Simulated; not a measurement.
**SnS: equation of state with LDA**

Crystal: SnS.

```xyz
4
Lattice="2.0740 -5.7400 0.0000 2.0740 5.7400 0.0000 0.0000 0.0000 4.1770" Properties=species:S:1:pos:R:3 pbc="T T T"
Sn    2.0740    4.3624    3.1327
Sn    2.0740   -4.3624    1.0442
S     2.0740    1.7335    3.1327
S     2.0740   -1.7335    1.0442
```

Measurements of this composition are mostly on another form, of space group No. 62.

```
Program             : unnamed code
Task                : equation of state
Functional          : LDA
Potentials or basis : all-electron LAPW, scalar-relativistic
Basis error allowed : 0.002 eV/atom
k mesh              : 7 × 7 × 7
Occupations         : fermi-dirac, width 0.05 eV
Spin                : no spin polarisation
```

```yaml
Equilibrium_volume: "22.44 Å³/atom (rough: see the caveat)"
Bulk_modulus_at_fixed_shape_and_positions: 70 GPa (rough)
```

Energy against volume, from the lowest point:
```csv
volume (Å³/atom),energy (meV/atom)
23.371,0.00
23.869,9.93
24.366,23.28
24.863,39.68
25.360,58.77
25.858,80.27
26.355,103.88
```

All runs of the series together: 2.3 min on 2 threads of Arm Neoverse V1 (shared host).

Caveat: the minimum lies near or beyond the end of the volumes run; the cell was scaled at fixed shape and fractional positions, which overstates the stiffness of a crystal with free parameters, most of all of layers and chains; the cell was measured hot, at 905 K.
